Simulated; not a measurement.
# Li2H2SO5: the band gap up the ladder of functionals

The task here is to estimate one member of a computed series from the others.

The runs shown are made with an electronic-structure code. PAW datasets, plane waves. Computed at 0 K without zero-point motion; spin polarisation is off.

## The system as given

The cell was relaxed beforehand with r2SCAN.

It is monoclinic, P2_1 (No. 4); conventional cell a = 5.456 Å, b = 4.820 Å, c = 8.134 Å, β = 107.0°, 10.23 Å³ an atom. Near Li stand 4 O at 1.91–1.94 Å; near Li stand 4 O at 1.91–1.98 Å; near H stand 1 O at 0.97 Å; near S stand 4 O at 1.47–1.48 Å.

The structure in full:

```cif
data_structure
_symmetry_space_group_name_H-M 'P2_1'
_symmetry_Int_Tables_number 4
_cell_length_a 5.4559
_cell_length_b 4.8200
_cell_length_c 8.1338
_cell_angle_alpha 90.000
_cell_angle_beta 107.043
_cell_angle_gamma 90.000
_cell_volume 204.50
loop_
_atom_site_label
_atom_site_type_symbol
_atom_site_symmetry_multiplicity
_atom_site_Wyckoff_symbol
_atom_site_fract_x
_atom_site_fract_y
_atom_site_fract_z
_atom_site_occupancy
Li1 Li 2 a 0.44070 0.00784 0.60474 1
Li2 Li 2 a 0.30412 0.49797 0.99328 1
H1 H 2 a 0.00707 0.37357 0.45139 1
H2 H 2 a 0.97173 0.61602 0.31495 1
S1 S 2 a 0.70890 0.49550 0.79187 1
O1 O 2 a 0.56462 0.38374 0.62091 1
O2 O 2 a 0.08621 0.04376 0.59122 1
O3 O 2 a 0.39748 0.87447 0.07579 1
O4 O 2 a 0.67633 0.80117 0.78995 1
O5 O 2 a 0.98108 0.42076 0.82883 1
```

The first run:

File input.yaml:

```yaml
crystal:
  lattice:
    - [5.4558887903, 0.0, 0.0017786907]
    - [0.0, 4.8200005309, 0.0]
    - [-2.386413691, 0.0, 7.7757965559]
  atoms:
    - { symbol: Li, position: [0.4406987601, 0.0078397019, 0.604739845] }
    - { symbol: Li, position: [0.3041241892, 0.4979731833, 0.9932799746] }
    - { symbol: Li, position: [0.5593012399, 0.5078397019, 0.395260155] }
    - { symbol: Li, position: [0.6958758108, -0.0020268167, 0.0067200254] }
    - { symbol: H, position: [0.0070709491, 0.3735734124, 0.4513852428] }
    - { symbol: H, position: [0.9717347316, 0.616021209, 0.3149478067] }
    - { symbol: H, position: [0.9929290509, 0.8735734124, 0.5486147572] }
    - { symbol: H, position: [0.0282652684, 0.116021209, 0.6850521933] }
    - { symbol: S, position: [0.7088971061, 0.4954964932, 0.7918659073] }
    - { symbol: S, position: [0.2911028939, 0.9954964932, 0.2081340927] }
    - { symbol: O, position: [0.5646229776, 0.383739968, 0.6209062688] }
    - { symbol: O, position: [0.4353770224, 0.883739968, 0.3790937312] }
    - { symbol: O, position: [0.0862085196, 0.0437607465, 0.5912159747] }
    - { symbol: O, position: [0.3974755086, 0.8744680558, 0.075788175] }
    - { symbol: O, position: [0.676332153, 0.8011681633, 0.7899493505] }
    - { symbol: O, position: [0.323667847, 0.3011681633, 0.2100506495] }
    - { symbol: O, position: [0.6025244914, 0.3744680558, 0.924211825] }
    - { symbol: O, position: [0.9137914804, 0.5437607465, 0.4087840253] }
    - { symbol: O, position: [0.9810792639, 0.4207580667, 0.8288347057] }
    - { symbol: O, position: [0.0189207361, 0.9207580667, 0.1711652943] }
kpoints:
  mp_grid: { grid: [6, 6, 4] }
  band_path:
    path:
      - [0.0, 0.0, 0.0]
      - [2.440289739892e-35, 0.5, 6.387036580293e-18]
      - [-1.720857471722e-20, 0.5, 0.5]
      - [4.703878898166e-23, 5.707973763749e-34, 0.5]
      - [0.0, 0.0, 0.0]
      - [-0.5, 2.29406113047e-19, 0.5]
      - [-0.5, 0.5, 0.5]
      - [2.440289739892e-35, 0.5, 6.387036580293e-18]
      - [-0.5, 0.5, -7.589964915178e-17]
      - [-0.5, 2.29406113047e-19, -7.589964915178e-17]
      - [0.0, 0.0, 0.0]
    npoints: 10
hamiltonian:
  xc: pbe
scf:
  occupations: { method: fermi_dirac, width: 0.02 }
  n_extra_bands: 9
output:
  forces: true
  stress: true
  eigenvalues: true
  write_density: true
  write_potential: true
  elf: true
  volumetric_format: npy
```

Among the steps run: PBE bands along the symmetry lines; Single point with r2SCAN; HSE06 at the same geometry; Single point with PBE0.

One table of the session follows, with a row left open; its other results are not shown here.

| level | gap (eV) |
| --- | --- |
| PBE | 5.89 |
| r2SCAN | 6.48 |
| HSE06 | 7.70 |
| PBE0 | ? |

Estimate the missing values for PBE0.

The run gave: gap (eV): 8.47. In the column «gap (eV)» it is the highest.

Meshes: PBE 6×6×4, r2SCAN 6×6×4, HSE06 4×4×2, PBE0 4×4×2

What this shows: PBE gives the least gap, 5.89 eV, and PBE0 the largest, 8.47 eV. Against HSE06, PBE is short by 1.81 eV, at 76 % of it, and r2SCAN 84 %. PBE0 lies 0.77 eV above HSE06, which differs from it by screening the long-range exchange.

Limits of these values: Warnings in the runs' records: stress exchange threshold loose, stress scf threshold loose.

Wall times with 20 atoms in the input: PBE band structure, 8 s; r2SCAN single point, 20 s; HSE06 single point, 72 s; PBE0 single point, 76 s. They ran on one NVIDIA H100 GPU, with 2 threads of AMD EPYC 7R13 (Zen 3). Each time covers all that its run computed. The hosts were shared, so the times are rough. The program was a development build.
